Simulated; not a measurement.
## HfO$_{2}$: vacancies and the chemical potential

Computed with an electronic-structure code, DFT PBE, scalar-relativistic, plane waves, PAW.

Cutoff 420 eV; k points 4×4×4 on the computed 23-atom cell (Γ-centred); Gaussian smearing, width 0.02 eV; no spin polarisation.

The ordered crystal (Fm-3m, 11.04 Å³/atom, a gap on the mesh of 3.75 eV), relaxed at this level:

```
CELL_PARAMETERS angstrom
0.00000 2.54881 2.54881
2.54881 0.00000 2.54881
2.54881 2.54881 0.00000
ATOMIC_POSITIONS crystal
Hf 0.00000 0.00000 0.00000
O 0.25000 0.25000 0.25000
O 0.75000 0.75000 0.75000
```

The crystal stands on its own mesh of 8×8×8. The changed cells were relaxed on coarser meshes and computed once more on meshes like the one named, which can leave forces up to 0.25 eV/Å.

The crystal forms from the elements' standard states with -3.371 eV/atom, or -5.06 eV per O. From a supercell of 24 atoms neutral O atoms were removed at random and the cells relaxed:

```tsv
O removed	energy a vacancy, O-rich (eV)	volume / perfect	gap on mesh (eV)
1	5.00	1.028	1.24
3	5.53	0.999	0.35
4	5.46	0.977	0.09
```

**Question.** Over what range can the formation energy of the neutral O vacancy move?

**Answer.** With k vacancies in the cell, E_v = [E(defect cell) − E(perfect cell)]/k + μ(O). With μ counted from the standard state, the compound is stable against the two elements for -5.06 eV ≤ Δμ ≤ 0, so for the most dilute cell E_v runs from 5.00 eV (O-rich) to 5.00 − 5.06 = -0.06 eV (Hf-rich). The lower end is negative: before Hf separates out, the compound would already lose O, which points to a wide range of composition or to a phase poorer in O that cuts the range short. Other phases of the two elements can narrow the range. Vacancies of Hf, antisites and interstitials weren't computed and can be far cheaper. Even the most dilute cell lacks 6.2 % of its O, far from an isolated defect.

**Question.** Turn Δμ into temperature and pressure of O₂.

**Answer.** For an ideal gas Δμ = ½[H(T) − H(0) − T S(T)] + ½ k_BT ln(p/1 bar), with H(298 K) − H(0) = 8.7 kJ/mol, S(298 K) = 205.2 J/(mol K) and a constant C_p = 29.4 J/(mol K):
```json
{"T (K)": "800", "p (bar)": "1", "Δμ (eV)": "-0.85", "E_v (eV)": "4.15", "site fraction": "7e-27"}
{"T (K)": "800", "p (bar)": "1e-10", "Δμ (eV)": "-1.64", "E_v (eV)": "3.36", "site fraction": "7e-22"}
{"T (K)": "800", "p (bar)": "1e-20", "Δμ (eV)": "-2.44", "E_v (eV)": "2.56", "site fraction": "7e-17"}
{"T (K)": "1200", "p (bar)": "1", "Δμ (eV)": "-1.35", "E_v (eV)": "3.65", "site fraction": "5e-16"}
{"T (K)": "1200", "p (bar)": "1e-10", "Δμ (eV)": "-2.54", "E_v (eV)": "2.46", "site fraction": "5e-11"}
{"T (K)": "1200", "p (bar)": "1e-20", "Δμ (eV)": "-3.73", "E_v (eV)": "1.27", "site fraction": "5e-6"}
```

Below Δμ = -5.06 eV the compound isn't stable against Hf and gas. The solid's vibrations, the molecule's zero-point energy, charged vacancies (often cheaper in a gapped crystal) and the functional's error for O₂ are left out.

With 4 vacancies the cost is 5.46 eV each against 5.00 eV: in these draws vacancies raise each other's cost.

Spin-orbit coupling is left out, which matters for the bands of heavy elements.

Cost: 6 runs of about 69 core-minutes in all (earlier runs that led there not counted), on Arm Neoverse V2 (shared hosts).